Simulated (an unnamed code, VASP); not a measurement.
# Si54C53N (N_C): VASP beside the unnamed code

Wanted: the spread between two codes on one cell, functional and k mesh. Of the first pair: The structure shown is the start of the unnamed-code relaxation below; VASP solves that cell, so the two are compared at the walk's first step.

Program: the unnamed code. Level of theory: plane waves, with VASP 6.6.1 beside it; r2SCAN. Results are calculated unless marked as measured.

## Step 1: The starting structure

The cell holds 108 atoms: 54 Si, 53 C and 1 N. Cell: a = 9.236 Å, b = 9.236 Å, c = 15.108 Å, α = 90.0°, β = 90.0°, γ = 120.0°. It derives from SiC (SiC (P6_3mc)). Nearest the centre at fractional (0.556, 0.444, 0.542): N108 at 0.05 Å, Si47 at 1.84 Å, Si29 at 1.85 Å, Si27 at 1.88 Å, Si53 at 1.92 Å, C106 at 3.03 Å, C65 at 3.05 Å, C100 at 3.08 Å. The cell carries charge −1.

## Step 2: unnamed code: relaxation, r2SCAN

The unnamed code runs on its PAW soft_1 files.

The two programs are compared at the cell with which this relaxation starts, whose forces are those of its first step.

Contents of input.yaml:

```yaml
crystal:
  lattice:
    - [3.07866498, 0.0, 0.0]
    - [-1.53933249, 2.66620208, 0.0]
    - [0.0, 0.0, 15.1078644]
  atoms:
    - { symbol: Si, position: [0.33333333, 0.66666667, 0.8329854] }
    - { symbol: Si, position: [0.66666667, 0.33333333, 0.3329854] }
    - { symbol: Si, position: [0.66666667, 0.33333333, 0.66650102] }
    - { symbol: Si, position: [0.33333333, 0.66666667, 0.16650102] }
    - { symbol: Si, position: [0.0, 0.0, 0.49972248] }
    - { symbol: Si, position: [0.0, 0.0, 0.99972248] }
    - { symbol: C, position: [0.0, 0.0, 0.87436694] }
    - { symbol: C, position: [0.0, 0.0, 0.37436694] }
    - { symbol: C, position: [0.33333333, 0.66666667, 0.70799668] }
    - { symbol: C, position: [0.66666667, 0.33333333, 0.20799668] }
    - { symbol: C, position: [0.66666667, 0.33333333, 0.54152848] }
    - { symbol: C, position: [0.33333333, 0.66666667, 0.04152848] }
  supercell: [3, 3, 1]
  defects: [{ substitution: { at: 58, symbol: "N" } }]
total_charge: -1
basis:
  ecutwfc: 500
  xc_grid: 2
hamiltonian:
  xc: r2scan
  pseudopotentials: { kind: paw, paw: { folder: soft_1 } }
kpoints:
  mp_grid: { grid: [1, 1, 1], shift: [0.25, 0.25, 0.25] }
magnetization:
  spin_polarized: true
  initial_magnetization: 2
  spin_locking: { lock_magnetization: hard }
scf:
  occupations: { method: fixed }
  max_iter: 60
output:
  forces: true
  charged_corrections:
    epsilon: [7.09, 7.09, 7.35]
    static_epsilon: [10.43, 10.43, 10.95]
relax:
  f_tol: 0.02
  max_steps: 80
  random_displacement: { amplitude: 0.05, seed: 4484 }
checkpoint:
  write: "../qm1_M2.relax.run"
  compress: false
  write_wavefunctions: true
  write_every: 100000
```

On the command line:

```
$ dft run input.yaml --threads 4 --pin off --max-ram 15073MiB --backend cpu --events-out ev --progress --plain --runs-dir out
```

Numbers of over 12 decimals in the logs are rounded to 6 here.

Output:

```text
Warning: This run holds its total moment fixed (magnetization.spin_locking.lock_magnetization: hard) and mixes its density by anderson or broyden (scf.mixing.algorithm, typed or taken by auto). Slabs with a fixed moment have converged under broyden above another state at the same moment, at the default mixing steps and at smaller ones, and under scf.lower_state_search: standard, light or off a state that such a mixer [...]
Engine: dft, aarch64-unknown-linux-gnu
Pseudopotentials: kind: paw
Pseudopotential: Si, paw, valence charge 4, recommended cutoff 500 eV (meta_gga), soft_1/Si.paw
Pseudopotential: C, paw, valence charge 4, recommended cutoff 500 eV (meta_gga), soft_1/C.paw
Pseudopotential: N, paw, valence charge 5, recommended cutoff 500 eV (meta_gga), soft_1/N.paw
Functional definition: r2SCAN
  parameter k0 = 0.174
  parameter k1 = 0.065
  parameter a1 = 4.9479
  exchange = r2scan_x(k0 = k0, k1 = k1, a1 = a1)
  correlation = r2scan_c
Crystal: 108 atoms, lattice volume = 1116.095 Å³
Basis set: ecut = 500 eV, 28399 PW (Γ), exchange–correlation on 144×144×240 points (8 copies of the dense FFT grid, shifted against one another)
Bands: 326, of which v1, the nominal top of the filled ones, is band 217 counted from 1 (216 counted from 0)
Symmetry: 1 space group operations
k-points: 1
Non-local potential: Si, projectors of the file, l = 0: 2, l = 1: 2, l = 2: 1
Non-local potential: C, projectors of the file, l = 0: 2, l = 1: 2, l = 2: 1
Non-local potential: N, projectors of the file, l = 0: 2, l = 1: 2, l = 2: 1
PAW form: soft (Blöchl's): semilocal exchange-correlation on the pseudo side does not see the compensation charge
PAW frozen core: Si, regenerated for the run's functional (the file was generated under x = pbe(κ = 0.804, μ = 0.219515), c = pbe(β = 0.066725))
PAW frozen core: C, regenerated for the run's functional (the file was generated under x = pbe(κ = 0.804, μ = 0.219515), c = pbe(β = 0.066725))
PAW frozen core: N, regenerated for the run's functional (the file was generated under x = pbe(κ = 0.804, μ = 0.219515), c = pbe(β = 0.066725))
PAW one-centre angular grid: Si, 302 points (default); XC on 160 Gauss nodes
PAW one-centre angular grid: C, 302 points (default); XC on 219 of its mesh's 2255 points in the sphere
PAW one-centre angular grid: N, 302 points (default); XC on 160 Gauss nodes
Initial density: superposition of atomic densities (chi_scale 0.1, normalization cell, long waves kept (reshape's long-wave potential 0.40 eV rms))
Starting moments: Σ|m| = 2 μB on 108 of 108 sites
Initial wavefunctions: pseudopotential atomic-orbital guess
Functional: x = r2scan, c = r2scan; τ floored in thin density (d = 2e-4 eV/Å³)
SCF iter   1: F=—  HF=-48328.554564 eV  |F-HF|=—  |Δ(HF+E_count)|=         —  Δρ=7.20e-2 (↑7.10e-2 ↓7.20e-2)  dr2=3.03e2  dr2_τ=7.43e0  dr2_m=1.65e-2  M=2.000 μB ∫|m|=2.001 μB  β_m=1.20  ethr=3.10e-3  ⟨swp⟩=5.0  Hψ=2226  notcnv=0  defer=210
preconditioner: auto → Resta (q_TF=auto, 2.331 Å⁻¹)  ε∞=3.8  [insulator: Δε(μ)=0.450 eV  Ē_g=13.767 eV  n_scr=244 (ndim 8)  ℏωp=23.2 eV  f_vac=0.000  ε∞_Penn≈3.8]
spin=Collinear: Resta preconditioning applied to the charge; magnetization (m = ρ↑ − ρ↓) channel mixes plain (no charge-response kernel on spin).
SCF iter   2: F=—  HF=-48270.232840 eV  |F-HF|=—  |Δ(HF+E_count)|=    5.83e1  Δρ=4.16e-2 (↑4.14e-2 ↓4.16e-2)  dr2=9.66e1  dr2_τ=3.91e-1  dr2_m=1.24e-2  M=2.000 μB ∫|m|=2.099 μB  β_m=1.20  ethr=3.10e-3  ⟨swp⟩=3.0  Hψ=1112  notcnv=0  defer=213  κ⁻¹=1.0e0(r=1)
SCF iter   3: F=—  HF=-48252.208867 eV  |F-HF|=—  |Δ(HF+E_count)|=    1.80e1  Δρ=1.62e-2 (↑1.61e-2 ↓1.62e-2)  dr2=9.57e0  dr2_τ=3.55e-2  dr2_m=8.47e-3  M=2.000 μB ∫|m|=2.248 μB  β_m=1.20  ethr=3.10e-3  ⟨swp⟩=3.5  Hψ=1006  notcnv=0  defer=213  κ⁻¹=6.0e-2(r=2)
SCF iter   4: F=—  HF=-48252.731375 eV  |F-HF|=—  |Δ(HF+E_count)|=   5.23e-1  Δρ=1.05e-2 (↑1.05e-2 ↓1.05e-2)  dr2=2.98e0  dr2_τ=1.47e-2  dr2_m=1.62e-3  M=2.000 μB ∫|m|=2.175 μB  β_m=1.20  ethr=2.20e-3  ⟨swp⟩=3.0  Hψ=1107  notcnv=0  defer=213  κ⁻¹=1.0e-2(r=3)
SCF iter   5: F=—  HF=-48253.145053 eV  |F-HF|=—  |Δ(HF+E_count)|=   4.14e-1  Δρ=4.48e-3 (↑4.48e-3 ↓4.48e-3)  dr2=7.03e-1  dr2_τ=3.18e-3  dr2_m=1.08e-3  M=2.000 μB ∫|m|=2.112 μB  β_m=1.20  ethr=6.88e-4  ⟨swp⟩=2.5  Hψ=451  notcnv=0  defer=214  κ⁻¹=8.5e-4(r=4)
[...]
- { symbol: Si, position: [0.222452, 0.110781, 0.666826] }
    - { symbol: Si, position: [0.111392, 0.222614, 0.166396] }
    - { symbol: Si, position: [-0.000950617, 0.00117265, 0.499639] }
    - { symbol: Si, position: [0.000929714, -0.000549169, 0.999675] }
    - { symbol: C, position: [0.0020526, -0.0013954, 0.874566] }
    - { symbol: C, position: [-0.00164347, 0.00208338, 0.374603] }
    - { symbol: C, position: [0.112202, 0.222020, 0.708131] }
    - { symbol: C, position: [0.222392, 0.112065, 0.208216] }
    - { symbol: C, position: [0.223416, 0.112494, 0.541754] }
    - { symbol: C, position: [0.111722, 0.221902, 0.041598] }
    - { symbol: Si, position: [0.112757, 0.554317, 0.832656] }
    - { symbol: Si, position: [0.221001, 0.446489, 0.332898] }
    - { symbol: Si, position: [0.222523, 0.444175, 0.666819] }
    - { symbol: Si, position: [0.111380, 0.556020, 0.166468] }
    - { symbol: Si, position: [-0.00100979, 0.333421, 0.499710] }
    - { symbol: Si, position: [0.000923803, 0.332750, 0.999617] }
    - { symbol: C, position: [0.00199261, 0.331933, 0.874559] }
    - { symbol: C, position: [-0.00157069, 0.335507, 0.374620] }
    - { symbol: C, position: [0.112338, 0.555415, 0.707998] }
    - { symbol: C, position: [0.222513, 0.445194, 0.208286] }
    - { symbol: C, position: [0.223301, 0.445093, 0.541885] }
    - { symbol: C, position: [0.111728, 0.555205, 0.041652] }
    - { symbol: Si, position: [0.112776, 0.887898, 0.832678] }
    - { symbol: Si, position: [0.221048, 0.779428, 0.332725] }
    - { symbol: Si, position: [0.223124, 0.777792, 0.666629] }
    - { symbol: Si, position: [0.111244, 0.889492, 0.166538] }
    - { symbol: Si, position: [0.00024613, 0.667767, 0.499788] }
    - { symbol: Si, position: [0.000994913, 0.665980, 0.999439] }
    - { symbol: C, position: [0.00187115, 0.665183, 0.874209] }
    - { symbol: C, position: [-0.00134667, 0.668774, 0.374691] }
    - { symbol: C, position: [0.112236, 0.888682, 0.707992] }
    - { symbol: C, position: [0.222232, 0.778537, 0.208068] }
    - { symbol: C, position: [0.222162, 0.778167, 0.541675] }
    - { symbol: C, position: [0.111798, 0.888565, 0.041598] }
    - { symbol: Si, position: [0.446329, 0.221694, 0.832561] }
    - { symbol: Si, position: [0.553915, 0.112496, 0.332885] }
    - { symbol: Si, position: [0.556505, 0.110838, 0.666760] }
    - { symbol: Si, position: [0.444470, 0.222708, 0.166431] }
    - { symbol: Si, position: [0.332590, 0.000115064, 0.499782] }
    - { symbol: Si, position: [0.334473, -0.000575364, 0.999435] }
    - { symbol: C, position: [0.335537, -0.00113885, 0.874220] }
    - { symbol: C, position: [0.331684, 0.00180235, 0.374690] }
    - { symbol: C, position: [0.445638, 0.222551, 0.707026] }
    - { symbol: C, position: [0.555598, 0.112125, 0.208181] }
    - { symbol: C, position: [0.554872, 0.112512, 0.541733] }
    - { symbol: C, position: [0.445089, 0.221880, 0.041593] }
    - { symbol: Si, position: [0.446489, 0.554160, 0.832462] }
    - { symbol: Si, position: [0.554400, 0.445987, 0.332207] }
[...]
- { symbol: N, position: [0.555185, 0.444808, 0.541585] }
[...]
- { symbol: Si, position: [0.667761, 0.332698, 0.499735] }
    - { symbol: Si, position: [0.667718, 0.332710, 0.999484] }
[...]
- { symbol: C, position: [0.887799, 0.445425, 0.541752] }
    - { symbol: C, position: [0.778418, 0.555221, 0.041587] }
    - { symbol: Si, position: [0.779523, 0.887977, 0.832823] }
    - { symbol: Si, position: [0.888268, 0.779414, 0.332779] }
    - { symbol: Si, position: [0.890084, 0.778410, 0.666817] }
    - { symbol: Si, position: [0.778163, 0.889361, 0.166395] }
    - { symbol: Si, position: [0.667516, 0.670729, 0.499237] }
    - { symbol: Si, position: [0.667613, 0.666099, 0.999601] }
    - { symbol: C, position: [0.668730, 0.665319, 0.874397] }
    - { symbol: C, position: [0.664517, 0.667510, 0.375265] }
    - { symbol: C, position: [0.778936, 0.888765, 0.708131] }
    - { symbol: C, position: [0.888815, 0.778465, 0.208211] }
    - { symbol: C, position: [0.887654, 0.776728, 0.541774] }
    - { symbol: C, position: [0.778347, 0.888469, 0.041600] }
```

Wall time 8.5 min (4 threads of Arm Neoverse V1, shared host); peak memory 5.3 GiB.

Reading the cycles: dr2 is the Hartree energy of the density residual (eV), the measure of convergence; HF is the Harris–Foulkes estimate of the energy, which meets the free energy F at convergence.

## Step 3: VASP: single point, r2SCAN, start cell, pair 1

The same cell, functional and mesh now go to VASP, with its own data sets.

Lines of VASP's logs that name or quote its potential files are left out.

Contents of INCAR:

```
SYSTEM = Si54C53N
PREC = Accurate
ENCUT = 580
EDIFF = 1E-06
NELM = 200
ISMEAR = 0
SIGMA = 0.01
LREAL = Auto
ALGO = Normal
METAGGA = R2SCAN
LASPH = .TRUE.
NELECT = 434
NBANDS = 296
ISPIN = 2
MAGMOM = 0 0 0.01 0 0 0 0 0 0.01 0 0.01 0 0 0 0.01 0 0 0 0 0 0.01 0 0 0 0 0 0.01 0 0.01 0 0 0 0.01 0 0 0 0 0 0.01 0 0.01 0 0 0 0.01 0 0.01 0 0 0 0.01 0 0.01 0 0 0 0 0 0.01 0 0 0 0 0 0 0 0.01 0 0 0 0 0 0 0 0 0 0.01 0 0 0 0 0 0 0.01 0 0 0 0 0 0 0 0 0 0 0 0 -0 0 0 0.01 0 0 0 0 0 0.01 0 0.02
LORBIT = 11
LWAVE = .FALSE.
LCHARG = .FALSE.
ISIF = 2
ISYM = 0
NUPDOWN = 2
GGA_COMPAT = .FALSE.
LMIXTAU = .TRUE.
NCORE = 2
```

Contents of POSCAR:

```
Si54C53N
1.0
    9.2359949282      0.0000000000      0.0000000000
   -4.6179974641      7.9986062370      0.0000000000
    0.0000000000      0.0000000000     15.1078644027
Si C N
54 53 1
Direct
    0.1146913351      0.2215578499      0.8352456485
    0.2270170609      0.1155666341      0.3346958819
    0.2242789831      0.1165495553      0.6680817176
[... 1 atom line left out ...]
    0.9992901794      0.9945701790      0.4986332813
[... 2 atom lines left out ...]
    0.2227592396      0.4420998978      0.3301009241
    0.2262744253      0.4438240732      0.6645689776
[... 1 atom line left out ...]
    0.0036093209      0.3352231527      0.5024240884
[... 5 atom lines left out ...]
    0.0001698993      0.6613527211      0.4994958784
[... 1 atom line left out ...]
    0.4483461977      0.2276935439      0.8315522740
    0.5597075832      0.1137927000      0.3354315915
    0.5570470525      0.1143007885      0.6636554799
[... 1 atom line left out ...]
    0.3318086134      0.9941629831      0.5005451332
[... 1 atom line left out ...]
    0.4420443807      0.5493789630      0.8332726363
    0.5582704519      0.4479781719      0.3303176324
    0.5610028446      0.4497623578      0.6661542447
[... 1 atom line left out ...]
    0.3365095973      0.3320588514      0.5019725355
[... 2 atom lines left out ...]
    0.5567261370      0.7835190050      0.3337815899
    0.5591497693      0.7840033394      0.6664514409
[... 1 atom line left out ...]
    0.3311454730      0.6611356833      0.4982213104
[... 5 atom lines left out ...]
    0.6611310090      0.9959117878      0.5010309067
[... 1 atom line left out ...]
    0.7738972495      0.5574466186      0.8318691289
    0.8855061618      0.4461579798      0.3348326981
    0.8828341089      0.4418948621      0.6657316171
[... 1 atom line left out ...]
    0.6621578430      0.3341997244      0.5009931118
[... 2 atom lines left out ...]
    0.8827318988      0.7753090746      0.3325513697
    0.8889359470      0.7806049973      0.6636699756
[... 1 atom line left out ...]
    0.6688492970      0.6723573884      0.5010307081
[... 3 atom lines left out ...]
    0.1051317700      0.2188625053      0.7089350761
[... 1 atom line left out ...]
    0.2208600664      0.1056474059      0.5401557614
[... 5 atom lines left out ...]
    0.2239142840      0.4412399980      0.5435332077
[... 2 atom lines left out ...]
    0.0026580103      0.6654915672      0.3717921905
[... 5 atom lines left out ...]
    0.3344198295      0.0058540199      0.3746521579
    0.4490499385      0.2231731313      0.7100762698
[... 1 atom line left out ...]
    0.5602075418      0.1125992421      0.5393779546
[... 2 atom lines left out ...]
    0.3341824589      0.3319530830      0.3712792788
    0.4423319780      0.5524454973      0.7108472590
[... 3 atom lines left out ...]
    0.3355223125      0.6640078087      0.3764514195
[... 2 atom lines left out ...]
    0.5588018831      0.7836549036      0.5404168175
[... 3 atom lines left out ...]
    0.7722605687      0.2174130028      0.7089182637
[... 4 atom lines left out ...]
    0.6644931744      0.3315750171      0.3712911931
    0.7771772625      0.5520638058      0.7106509374
[... 1 atom line left out ...]
    0.8919097338      0.4506866438      0.5413626825
[... 2 atom lines left out ...]
    0.6686283856      0.6667886682      0.3712687545
    0.7804758737      0.8924474825      0.7053343686
[... 1 atom line left out ...]
    0.8837510286      0.7733237287      0.5400365520
[... 1 atom line left out ...]
    0.5602390767      0.4438747070      0.5428077577
```

Contents of KPOINTS:

```
Points of the shifted mesh
1
Reciprocal
 0.2500000000  0.2500000000  0.2500000000 1
```

PAW data sets: Si, C and N (PBE family, release 64).

On the command line:

```
$ mpirun -np 8 vasp_std
```

Output:

```text
[banner, memory and clock lines left out]
running    8 mpi-ranks, on    1 nodes
[...]
|                                                                             |
|               ----> ADVICE to this user running VASP <----                  |
|                                                                             |
|     You enforced a specific xc type in the INCAR file but a different       |
|     [... a line on the potential file left out ...]
|     I HOPE YOU KNOW WHAT YOU ARE DOING!                                     |
|                                                                             |

 LDA part: xc-table for (None), standard interpolation
 POSCAR, INCAR and KPOINTS ok, starting setup
[...]
entering main loop
       N       E                     dE             d eps       ncg     rms          rms(c)
DAV:   1     0.124176713993E+04    0.12418E+04   -0.21871E+05  1184   0.150E+03
DAV:   2    -0.103009506052E+04   -0.22719E+04   -0.21431E+04  1448   0.257E+02
DAV:   3    -0.119221444587E+04   -0.16212E+03   -0.16045E+03  1464   0.638E+01
DAV:   4    -0.119581752531E+04   -0.36031E+01   -0.35866E+01  1448   0.103E+01
DAV:   5    -0.119591921518E+04   -0.10169E+00   -0.10148E+00  1464   0.162E+00BRMIX: very serious problems
 the old and the new charge density differ
 old charge density:   433.00000 new  434.00000
    0.675E+01
DAV:   6    -0.109133619178E+04    0.10458E+03   -0.29445E+02  1376   0.235E+01    0.377E+01
DAV:   7    -0.103359535979E+04    0.57741E+02   -0.21877E+01  1456   0.840E+00    0.152E+01
DAV:   8    -0.108603840636E+04   -0.52443E+02   -0.14368E+01  1248   0.775E+00    0.107E+01
DAV:   9    -0.105679861240E+04    0.29240E+02   -0.45360E+00  1280   0.456E+00    0.474E+00
[...]
DAV:  23    -0.103261843700E+04    0.35732E-05   -0.24951E-06   800   0.319E-03    0.604E-03
DAV:  24    -0.103261843432E+04    0.26841E-05   -0.26352E-06   888   0.391E-03    0.287E-03
DAV:  25    -0.103261843426E+04    0.58266E-07   -0.53774E-07   688   0.165E-03
   1 F= -.10326184E+04 E0= -.10326184E+04  d E =-.101713E-23  mag=     1.9999
```

From OUTCAR (step 3):

```text
  FREE ENERGIE OF THE ION-ELECTRON SYSTEM (eV)
  ---------------------------------------------------
  free  energy   TOTEN  =     -1032.6184342599 eV

  energy  without entropy=    -1032.6184342599  energy(sigma->0) =    -1032.61843426

 magnetization (x)
# of ion       s       p       d       tot
------------------------------------------
    1        0.001   0.002   0.000   0.002
    2        0.001   0.001   0.000   0.002
    3        0.001   0.010   0.000   0.011
    4        0.000   0.003   0.000   0.003
    5        0.000   0.004   0.000   0.004
    6        0.000   0.001   0.000   0.001
    7        0.000   0.002   0.000   0.002
    8        0.002   0.001   0.000   0.003
    9        0.001   0.008   0.000   0.009
   10        0.000   0.003   0.000   0.003
   11        0.001   0.007   0.000   0.008
   12        0.000   0.001   0.000   0.001
   13        0.001   0.003   0.000   0.004
[...]
--------------------------------------------------
tot          0.189   0.267   0.000   0.455
```

The run ends at a pressure of 1.42 GPa, with forces up to 2.5 eV/Å.

## Step 4: Comparison

Known differences besides the potentials themselves: VASP starts from the moments at which the unnamed code ended; VASP keeps PBE cores, the unnamed code makes them for the functional; fixed occupations in the unnamed code, narrow Gaussian smearing in VASP; the cutoff is 500 eV in the unnamed code and 580 eV in VASP (PREC = Accurate, projectors in real space). Total energies have different zeros and are not compared.

Forces on 9 of the 108 atoms, those with the largest forces and the largest differences (eV/Å; atoms numbered as in POSCAR):

```
atom         unnamed x, y, z            VASP x, y, z
 Si9    -1.195, 0.008, 1.819    -1.190, 0.006, 1.805
Si41    1.474, 1.951, -0.556    1.467, 1.947, -0.552
Si47   2.102, -0.381, -1.069   2.105, -0.382, -1.068
Si50    1.905, 1.036, -0.190    1.901, 1.032, -0.192
Si52   -1.775, 0.959, -0.865   -1.767, 0.955, -0.859
Si53  -0.350, -0.030, -1.309  -0.344, -0.018, -1.305
 C65    0.701, 0.495, -0.791    0.693, 0.499, -0.780
 C88   -0.251, -2.179, 0.659   -0.254, -2.169, 0.659
 C97    -0.658, 1.261, 1.937    -0.656, 1.260, 1.929
```

The forces differ by 4.3 meV/Å r.m.s., which is 0.5 % of the r.m.s. force of 0.869 eV/Å (both taken over all components). At the cell compared the moments add up to 2.11 μB in the unnamed code and 0.46 μB in VASP, so unlike magnetic states are compared. The cell carries a charge of -1 e against a uniform background, so its pressure also hangs on how the neutralising background is counted, and in a defect's cell a gap may be the spacing between its levels.

## Step 5: unnamed code: relaxation, r2SCAN

This run makes the geometry at which the two programs are then compared.

The structure compared here is the end of the unnamed-code relaxation.

This is the run of step 2 again, met here at its other cell.

(Continued in part 2 of 2.)

[Lines on the potential files, build, host, timing and source positions are cut from VASP's logs without a mark.]

[Logs are printed without paths, hosts, clocks, repeated set-up lines and the standing remarks that a program may print on its own settings, such as how far it seeks lower states.]

[Hosts, paths, dates, database ids (printed as entryN), source tags and the programs' standing remarks are cut or masked in the printed files.]

[VASP runs that did not converge can be left out without a line of their own.]
